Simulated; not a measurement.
**TaV2 (Fd-3m): electronic heat capacity and spin susceptibility from the density of states**

The calculation used an electronic-structure code, DFT PBE, scalar-relativistic, plane waves, PAW.

Cutoff 420 eV; k points 8×8×8 on the computed 6-atom cell (Γ-centred); Gaussian smearing, width 0.10 eV; no spin polarisation.

Relaxed cell: Fd-3m, a = 7.133 Å, b = 7.133 Å, c = 7.133 Å, α = 90.00°, β = 90.00°, γ = 90.00°, 6 atoms in the primitive cell. Whether it is the stable form of this composition wasn't checked.

The density of states at the Fermi level is 13.769 states/eV in the cell of 6 atoms (2 formula units; both spins, tetrahedra on a 12×12×12 mesh).

Question: What Sommerfeld coefficient and Pauli susceptibility does this give?

Answer: Per formula unit N(E_F) = 6.885 states/eV. γ = (π²/3) k_B² N(E_F) N_A = 2.357 mJ/(mol K²) per state/eV, so γ = 16.2 mJ/(mol K²), a mole of formula units. χ_P = μ_B² N(E_F) N_A = 3.23×10⁻⁵ emu/mol per state/eV gives 22.3×10⁻⁵ emu/mol. This is the bare band result: a measured γ of the same phase is as a rule larger by a factor 1 + λ from phonons and spin fluctuations, the spin part of χ is larger by the Stoner factor, and a measured χ also holds orbital and core terms. N(E_F) at one energy is sensitive to the mesh where the density of states has sharp peaks.

Spin-orbit coupling is left out, which matters for the bands of heavy elements.

A ferromagnetic start lost its moments in a first run, so spin was left out; other magnetic orders weren't tried.

Run time: the PBE single point behind this (6 atoms in its input) took 52 s of wall time on one thread (processor not recorded). The program was a development build.
